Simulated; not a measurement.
A first try at a single point of K2NaAlH6, space group Fm-3m, using the program's Python interface.

Notebook, run cell by cell (the value of a cell's last expression is shown):

In [1]:
```python
from pathlib import Path

import dft as az
import numpy as np
from pymatgen.core import Structure
```

In [2]:
```python
system = (
    az.Lattice.of((0.0, 4.01403, 4.01403), (4.01403, 0.0, 4.01403), (4.01403, 4.01403, 0.0))
    .atom('K', (0.25, 0.25, 0.25))
    .atom('K', (0.75, 0.75, 0.75))
    .atom('Na', (0.5, 0.5, 0.5))
    .atom('Al', (0.0, 0.0, 0.0))
    .atom('H', (0.21953, 0.78047, 0.21953))
    .atom('H', (0.21953, 0.78047, 0.78047))
    .atom('H', (0.78047, 0.21953, 0.78047))
    .atom('H', (0.78047, 0.21953, 0.21953))
    .atom('H', (0.78047, 0.78047, 0.21953))
    .atom('H', (0.21953, 0.21953, 0.78047))
)
```

In [3]:
```python
system.resolved().sites[-1]
```
Out [3]:
```text
Site(symbol='H', position=(0.21953, 0.21953, 0.78047), moment=None, axis=None, held=None, saved=None)
```

In [4]:
```python
# settings of the run
job = (
    system.calculation()
    .functional(az.Functional.PBESOL)
    .basis(16 * az.Ha)
    .kpoints(4, 4, 4)
    .occupations('fixed')
    .scf(ediff=100)
    .density()
    .potential()
    .electron_localization_function()
    .output_files(volumetric_format='npy')
)
def show(event):
    row = event['data']
    if event['event'] == 'scf_iter' and row.get('harris_foulkes_ev') is not None:
        print(f'  iteration {row["iter"]:3d}  Harris-Foulkes {row["harris_foulkes_ev"]:.5f} eV  residual {row["dr2_ev"]:.2e}')
```
```text
Traceback (most recent call last):
  File "<cell 4>", line 8, in <module>
    .scf(ediff=100)
     ~~~^^^^^^^^^^^
TypeError: ScfStep.scf() got an unexpected keyword argument 'ediff'
```

Why does it end like this?

The fault: the step has no keyword ediff; its name for that setting is tolerance, and without it the default holds. The correction:

```diff
--- before
+++ after
@@
     .occupations('fixed')
-    .scf(ediff=100)
     .density()
```

The cells in order, each with its output:

(earlier cells as before)

```python
# settings of the run
job = (
    system.calculation()
    .functional(az.Functional.PBESOL)
    .basis(16 * az.Ha)
    .kpoints(4, 4, 4)
    .occupations('fixed')
    .density()
    .potential()
    .electron_localization_function()
    .output_files(volumetric_format='npy')
)
def show(event):
    row = event['data']
    if event['event'] == 'scf_iter' and row.get('harris_foulkes_ev') is not None:
        print(f'  iteration {row["iter"]:3d}  Harris-Foulkes {row["harris_foulkes_ev"]:.5f} eV  residual {row["dr2_ev"]:.2e}')
```

```python
res = job.session().plan().execute(on_event=show)
summary = res.report
```

      iteration   1  Harris-Foulkes -5128.91117 eV  residual 3.25e-02
      iteration   2  Harris-Foulkes -5128.89901 eV  residual 2.51e-03
      iteration   3  Harris-Foulkes -5128.89830 eV  residual 1.32e-04
      iteration   4  Harris-Foulkes -5128.89827 eV  residual 3.16e-06
      iteration   5  Harris-Foulkes -5128.89827 eV  residual 1.43e-07
      iteration   6  Harris-Foulkes -5128.89827 eV  residual 5.47e-09

```python
type(res).__name__, type(summary).__name__
```

    ('RunOutcome', 'dict')

```python
for key in ('converged', 'n_iterations', 'n_electrons', 'n_kpoints', 'n_pw', 'n_symmetry_ops', 'free_energy_ev', 'fermi_energy_ev'):
    print(f'{key:18s} {summary[key]}')
```

    converged          True
    n_iterations       6
    n_electrons        36.0
    n_kpoints          8
    n_pw               2685
    n_symmetry_ops     48
    free_energy_ev     -5128.89827438756
    fermi_energy_ev    2.843247618464855

```python
final = Structure(res.lattice.cell_ang, [s.symbol for s in res.lattice.sites], [s.position_frac for s in res.lattice.sites])
print(final.to(fmt='poscar'))

folder = Path(res.write_results('fields'))
print('densities in e/A^3, potentials in eV, ELF without unit')
for name in sorted(p.name for p in folder.glob('*.npy')):
    field = np.load(folder / name)
    print(f'{name:16s} {str(field.shape):16s} min {field.min():10.4f}  mean {field.mean():10.4f}  max {field.max():10.4f}')
```

    K2 Na1 Al1 H6
    1.0
       0.0000000000000000    4.0140300000000000    4.0140300000000000
       4.0140300000000000    0.0000000000000000    4.0140300000000000
       4.0140300000000000    4.0140300000000000    0.0000000000000000
    K Na Al H
    2 1 1 6
    direct
       0.2500000000000000    0.2500000000000000    0.2500000000000000 K
       0.7500000000000000    0.7500000000000000    0.7500000000000000 K
       0.5000000000000000    0.5000000000000000    0.5000000000000000 Na
       0.0000000000000000    0.0000000000000000    0.0000000000000000 Al
       0.2195300000000000    0.7804700000000000    0.2195300000000000 H
       0.2195300000000000    0.7804700000000000    0.7804700000000000 H
       0.7804700000000000    0.2195300000000000    0.7804700000000000 H
       0.7804700000000000    0.2195300000000000    0.2195300000000000 H
       0.7804700000000000    0.7804700000000000    0.2195300000000000 H
       0.2195300000000000    0.2195300000000000    0.7804700000000000 H
    
    densities in e/A^3, potentials in eV, ELF without unit
    elf.npy          (40, 40, 40)     min     0.0089  mean     0.3603  max     0.9999
    rho.npy          (40, 40, 40)     min     0.0185  mean     0.2783  max    20.7376
    v_es.npy         (40, 40, 40)     min   -89.9979  mean     1.9126  max     7.1043
    v_tot.npy        (40, 40, 40)     min  -111.0436  mean    -6.5212  max     1.5507

What to keep in mind:
- Total energies depend on the potentials; only differences at equal settings carry meaning. A total without «per atom» is that of the cell as typed.
- The Fermi level of a run with fixed occupations marks the highest occupied state on its mesh, not mid-gap.
- The zero of the levels is a convention of the potentials, so an absolute Fermi energy is no work function.
- Densities and potentials on the grid are those of the valence electrons, and inside the cores they hang on the potentials used.
- This cell is a computed structure, which may not be the phase found in nature.
- Wall time of the script: 3.3 s on 1 thread of Arm Neoverse V1 (shared host), peak memory 0.42 GiB.

(Lines on the test bed's own set-up are left out of the output.)
